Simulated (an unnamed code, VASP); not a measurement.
# GaAs in two plane-wave programs, part 2 of 2

Aim: how closely do two programs agree when they are given the same cell, functional and k mesh? The structure shown is the end of the unnamed-code relaxation below.

VASP 6.6.1 and the unnamed code.

So far. Step 3 (VASP: single point, LDA, pair 1): The run ends at a pressure of -1.95 GPa.

### 4. Side by side

Known differences besides the potentials themselves: the data sets hold 28 valence electrons in the unnamed code (on its PAW soft_1 files) and 18 in VASP; the cutoff is 420 eV in the unnamed code and 500 eV in VASP; VASP's log shows a relativistic correction to its local exchange, the unnamed code's none; the unnamed code's pressure holds a Pulay correction, VASP's none. Total energies have different zeros and are not compared.

The two programs side by side:

```csv
quantity,unnamed code,VASP,difference
pressure (GPa),-2.17,-1.95,-0.23
gap on the k mesh (eV),0.037,0.078,-0.041
```

A gap on the mesh is an upper bound, since the band edges may lie between its points.

### 5. The unnamed code: relaxation, LDA

This run makes the geometry at which the two programs are then compared. The cell compared in this pair holds 45.79 Å³, against 45.36 Å³ for the pair before.

The structure compared here is the end of the unnamed-code relaxation.

File input.yaml:

```yaml
crystal:
  lattice:
    - [0.0, 2.9137537841, 2.7236411488]
    - [2.9137537841, 0.0, 2.7236411488]
    - [2.9137537841, 2.9137537841, 0.0]
  atoms:
    - { symbol: Ga, position: [0.0, 0.0, 0.0] }
    - { symbol: As, position: [0.75, 0.75, 0.75] }
  conventional_axes: [[-1, 1, 1], [1, -1, 1], [1, 1, -1]]
kpoints:
  mp_grid: { grid: [20, 20, 20] }
hamiltonian:
  xc: lda
  pseudopotentials: { kind: paw, paw: { folder: soft_1 }, xc_functional: pbe }
scf:
  occupations: { method: gaussian, width: 0.02 }
output:
  forces: true
  stress: true
  eigenvalues: true
relax:
  adjacent_minimum: "off"
  f_tol: 0.001
  max_steps: 60
  cell: { stress_tol: 0.01, fix: [a, b, gamma] }
```

On the command line:

```console
$ dft run input.yaml --threads 4 --pin off --max-ram 10240MiB --backend cpu --events-out ev --progress --plain --runs-dir out
```

Numbers of over 12 decimals in the logs are rounded to 6 here.

What it wrote:

```text
[...]
Crystal: 2 atoms, lattice volume = 46.247 Å³
Basis set: ecut = 420 eV, 925 PW (Γ)
Bands: 18, of which v1, the nominal top of the filled ones, is band 14 counted from 1 (13 counted from 0)
Symmetry: 8 space group operations
[...]
k-points: 641 of 8000 (time reversal used)
[...]
k-point 640: bands = [... 10 lower, -2.6367, 0.9425, 4.4807, 4.4807, 8.5349, 8.5366, 17.3805, 17.3805]
--- Relaxed structure (3 steps of the walk, 3 accepted, 1 SCFs on fresh bases) ---
[...]
cell:  # Å, volume = 45.7896 Å³
    - [7.479631014394505e-19, 2.9137537841, 2.696693]
    - [2.9137537841, 0, 2.696693]
    - [2.9137537841, 2.9137537841, 8.001716078296793e-19]
  atoms:
    - { symbol: Ga, position: [0, 0, 0] }
    - { symbol: As, position: [0.75, 0.75, 0.750000] }
[key lines of the parts left out:]
SCF converged after 6 iterations
Free energy (F): -8481.259118 eV
Fermi energy:    7.636614 eV
P = ⅓ Tr σ = -2.7874 GPa (-27.874 kbar)
```

Run time: 50 s. Hardware: 4 threads of Arm Neoverse V2, shared host; peak memory 0.86 GiB.

### 6. VASP: single point, LDA, pair 2

The same cell, functional (in two slightly different forms), mesh and smearing now go to VASP, with its own data sets.

File INCAR:

```
SYSTEM = GaAs
PREC = Accurate
ENCUT = 500
EDIFF = 1E-06
NELM = 120
ISMEAR = 0
SIGMA = 0.02
LREAL = .FALSE.
ALGO = Normal
GGA = PW92
NBANDS = 15
LORBIT = 11
LWAVE = .FALSE.
LCHARG = .FALSE.
ISIF = 2
LASPH = .TRUE.
GGA_COMPAT = .FALSE.
EFERMI = MIDGAP
KPAR = 2
```

File POSCAR:

```
GaAs
1.0
    0.0000000000      2.9137537841      2.6966929380
    2.9137537841      0.0000000000      2.6966929380
    2.9137537841      2.9137537841      0.0000000000
Ga As
1 1
Direct
    0.0000000000      0.0000000000      0.0000000000
    0.7500000000      0.7500000000      0.7500000000
```

File KPOINTS:

```
Automatic mesh
0
Gamma
20 20 20
0 0 0
```

PAW data sets: Ga_d and As (LDA family, release 64).

On the command line:

```console
$ mpirun -np 2 vasp_std
```

What it wrote:

```text
[banner, memory and clock lines left out]
running    2 mpi-ranks, on    1 nodes
[...]
[... a notice as in an earlier step ...]

 LDA part: xc-table for (Slater(with rela. corr.)+PW92), standard interpolation
 POSCAR, INCAR and KPOINTS ok, starting setup
[...]
entering main loop
       N       E                     dE             d eps       ncg     rms          rms(c)
DAV:   1     0.813056813315E+02    0.81306E+02   -0.88469E+03 19656   0.160E+03
DAV:   2    -0.319387777187E+01   -0.84500E+02   -0.80924E+02 21673   0.314E+02
DAV:   3    -0.970787321709E+01   -0.65140E+01   -0.64859E+01 23472   0.695E+01
DAV:   4    -0.981149763159E+01   -0.10362E+00   -0.10360E+00 23098   0.981E+00
[...]
DAV:  10    -0.959168735938E+01   -0.53560E-05   -0.37585E-05 29080   0.602E-02    0.220E-02
DAV:  11    -0.959169202967E+01   -0.46703E-05   -0.64357E-06 22744   0.402E-02    0.209E-03
DAV:  12    -0.959169191218E+01    0.11750E-06   -0.39934E-07 14760   0.960E-03
   1 F= -.95916919E+01 E0= -.95916918E+01  d E =-.193085E-06
```

OUTCAR, selected parts (step 6):

```text
  Total       -1.1319054     -1.1319054      0.0593074      0.0000000     -0.0000000      0.0000000
  in kB      -39.6053188    -39.6053188      2.0751643      0.0000000     -0.0000000      0.0000000
  external PRESSURE =     -25.7118244 kB  Pullay stress =       0.0000000 kB

 POSITION                                       TOTAL-FORCE (eV/Angst)
 -----------------------------------------------------------------------------------
      0.00000      0.00000      0.00000        -0.000000      0.000000      0.000000
      4.37063      4.37063      4.04504         0.000000     -0.000000     -0.000000
 -----------------------------------------------------------------------------------
    total drift:                                0.000001      0.000001     -0.000002

  FREE ENERGIE OF THE ION-ELECTRON SYSTEM (eV)
  ---------------------------------------------------
  free  energy   TOTEN  =        -9.5916919122 eV

  energy  without entropy=       -9.5916917191  energy(sigma->0) =       -9.59169182

[... 1 part as in an earlier step ...]

[... 2 further parts left out ...]
[key lines of the parts left out:]
E-fermi :   3.9007
```

The run ends at a pressure of -2.57 GPa.

### 7. Differences

What differs besides the data sets and the points named for the pairs above, as far as they apply: the data sets hold 28 valence electrons in the unnamed code (on its PAW soft_1 files) and 18 in VASP. Total energies have different zeros and are not compared.

Compared:

| quantity | unnamed code | VASP | difference |
| --- | --- | --- | --- |
| pressure (GPa) | -2.79 | -2.57 | -0.22 |
| gap on the k mesh (eV) | 0.106 | 0.066 | +0.041 |

A gap on the mesh is an upper bound, since the band edges may lie between its points.

### 8. Outcome

```json
{
 "difference in gap on the k mesh (single point, LDA, pair 1)": "-0.041 eV",
 "difference in gap on the k mesh (single point, LDA, pair 2)": "0.041 eV"
}
```

The difference in gap on the k mesh is -0.041 eV (single point, LDA, pair 1), within the 0.08 eV picked in this series as the mark of a large difference. The data sets hold unlike numbers of valence electrons (28 in the unnamed code and 18 in VASP), so part of the differences may come from the potentials. Such differences can come from data sets, numerical settings and the points named under the comparisons, not from the functional's error against experiment.

[Lines on the potential files, build, host, timing and source positions are cut from VASP's logs without a mark.]

[Logs are printed without paths, hosts, clocks, repeated set-up lines and the standing remarks that a program may print on its own settings, such as how far it seeks lower states.]

[Hosts, paths, dates, database ids (printed as entryN), source tags and the programs' standing remarks are cut or masked in the printed files.]

[VASP runs that did not converge can be left out without a line of their own.]
